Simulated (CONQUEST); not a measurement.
## ZrPbO3 under changes of volume

One of the cells (14.912 Å³/atom); the others are scaled copies at fixed shape and fractional positions:

```
Pb Zr O
1.0
     4.20893    0.00000    0.00000
     0.00000    4.20893    0.00000
     0.00000    0.00000    4.20893
Pb Zr O
1 1 3
Direct
  0.50000 0.50000 0.50000
  0.00000 0.00000 0.00000
  0.00000 0.50000 0.00000
  0.50000 0.00000 0.00000
  0.00000 0.00000 0.50000
```

The cell is a database's computed one.

| Item | Value |
| --- | --- |
| Program | CONQUEST 1.3 |
| Functional | LDA |
| Potentials or basis | PseudoDojo NC LDA, DZP, grid of 48 × 48 × 48 points |
| k mesh | 6 × 6 × 6 |
| Occupations | fermi-dirac, width 0.05 eV |
| Spin | no spin polarisation |

```tsv
volume (Å³/atom)	energy over the lowest point (meV/atom)	pressure (GPa)	gap on the mesh (eV)
14.018	0.00	0.9	2.36
14.316	2.48	-3.5	2.29
14.614	12.29	-7.0	2.23
14.912	27.79	-9.6	2.17
15.211	47.88	-12.0	2.11
15.509	72.04	-14.0	2.05
15.807	?	?	?
```

What does the run at 15.807 Å³/atom give?

Energy over the lowest point 100.61 meV/atom; pressure -16.6 GPa; gap on the mesh 1.99 eV.

Worked out: A Birch-Murnaghan fit of order 3 (a polynomial in V^(-2/3)) to the other rows has its minimum at 14.07 Å³/atom with B0 = V·E''(V) = 210 GPa (rough, since the energies scatter). It gives 99.01 meV/atom at 15.807 Å³/atom, against the run's 100.61, and -dE/dV = -15.2 GPa, against -16.6. A straight line through the other rows of the gap, of slope -3.04 eV per unit of ln V, extrapolates to 1.99 eV, against the run's 1.99.

Energies are extrapolated to zero smearing.

Caveats: spin-orbit coupling is left out, which as a rule narrows the gap of such compounds by several tenths of an eV; the basis of atomic orbitals isn't converged, which shifts pressures, moduli and gaps.

A mesh can miss the band edges.

Run times: 7 timed runs behind this (LDA equation of state) needed 2.3 to 2.8 min of wall time each (median 2.3 min), on one thread of Intel Xeon Platinum 8488C (Sapphire Rapids). Launch command: `OMP_NUM_THREADS=1 Conquest`. The hosts were shared with other jobs.
